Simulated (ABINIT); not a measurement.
Input of an ABINIT 10.8.3 (patched build) run:

File run.abi:

```
# Pseudopotentials
pp_dirpath "./"
pseudos "Ti.GGA_PBE-JTH.xml, H.GGA_PBE-JTH.xml"

# Structure
acell 3*1.0 Angstrom
rprim
    -1.5965000000     1.5965000000     2.1335000000
     1.5965000000    -1.5965000000     2.1335000000
     1.5965000000     1.5965000000    -2.1335000000
ntypat 2
znucl 22 1
natom 3
typat 1 2 2
xcart
    -0.0266248305    -0.0150246615     0.0368775475
     1.5928200675     0.0200632155     1.1052874105
     0.0207241665     1.6006971985     1.0660054085 Angstrom
chkprim 0
chksymtnons 0
tolsym 1.0e-6

# Plane-wave basis
ecut 25.0
pawecutdg 47.0

# k points
kptopt 1
ngkpt 12 12 12
nshiftk 1
shiftk 0.0 0.0 0.0

# Exchange and correlation
ixc 11

# Bands and occupations
nband 11
occopt 3
tsmear 0.05 eV

# SCF cycle
nstep 100
tolvrs 1.0e-9

# Output
iomode 3
prtwf 0
prtden 0
prteig 0
prtebands 0
enunit 2
```

Potentials or basis: JTH PAW PBE v2.0.

The run is started by

```console
$ abinit run.abi > log 2>&1
```

(1) Predict the largest force.

(2) Predict the pressure.

(3) Predict the band gap on the k mesh.

## Answers

(1) 0.384 eV/Å.

(2) -0.6 GPa.

(3) none (metal or under the smearing width).

Cost: the PBE single point behind this (3 atoms in its input) took 5.1 min of wall time on one thread of Intel Xeon at 2.7 GHz. The host was shared with other jobs.
